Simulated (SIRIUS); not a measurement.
**InP under changes of volume**

One of the cells (25.728 Å³/atom); the others are scaled copies at fixed shape and fractional positions:

```
In P
1.0
     4.16811    0.00000    0.00000
    -2.08406    3.60969    0.00000
     0.00000    0.00000    6.83999
In P
2 2
Direct
  0.33333 0.66667 0.00020
  0.66667 0.33333 0.50020
  0.33333 0.66667 0.37480
  0.66667 0.33333 0.87480
```

Measurements of this composition are mostly on another form, of space group No. 216.

```yaml
Program: SIRIUS 7.12.0
Functional: PBEsol
Potentials_or_basis: PseudoDojo 0.4.1 PBEsol standard (scalar relativistic)
Cutoff: 960 eV
Density_cutoff: 3840 eV
k_mesh: 7 × 7 × 4
Occupations: fermi-dirac, width 0.05 eV
Spin: no spin polarisation
```

| volume (Å³/atom) | energy over the lowest point (meV/atom) | pressure (GPa) | gap on the mesh (eV) | largest force (eV/Å) |
| --- | --- | --- | --- | --- |
| 24.184 | 13.25 | 3.7 | 0.90 | 0.013 |
| 24.699 | 4.09 | 2.0 | 0.78 | 0.008 |
| 25.213 | 0.00 | 0.5 | 0.67 | 0.002 |
| 25.728 | ? | ? | ? | ? |
| 26.242 | 4.90 | -2.0 | 0.44 | 0.007 |
| 26.757 | 12.98 | -3.0 | 0.34 | 0.011 |
| 27.272 | 24.26 | -4.0 | 0.23 | 0.014 |

What does the run at 25.728 Å³/atom give?

Energy over the lowest point 0.43 meV/atom; pressure -0.8 GPa; gap on the mesh 0.55 eV; largest force 0.002 eV/Å.

Worked out: A Birch-Murnaghan fit of order 3 (a polynomial in V^(-2/3)) to the other rows has its minimum at 25.42 Å³/atom with B0 = V·E''(V) = 66 GPa and B' = 4.7 at fixed shape and positions, which overstates the stiffness. It gives 0.44 meV/atom at 25.728 Å³/atom, against the run's 0.43, and -dE/dV = -0.8 GPa, against -0.8. A straight line through the other rows of the gap, of slope -5.57 eV per unit of ln V, gives 0.55 eV, against the run's 0.55.

Energies are extrapolated to zero smearing.

Caveats: spin-orbit coupling is left out, which moves the levels of the heavy elements; an odd mesh through Γ misses points on the zone boundary, where band edges often lie.

Time and hardware: 7 timed runs behind this (PBEsol single point; inputs of 4 atoms) took 1.7 to 2.8 min of wall time each (median 1.9 min), on 4 threads of Intel Xeon at 2.5 GHz (Skylake/Cascade Lake). The hosts were shared with other jobs.
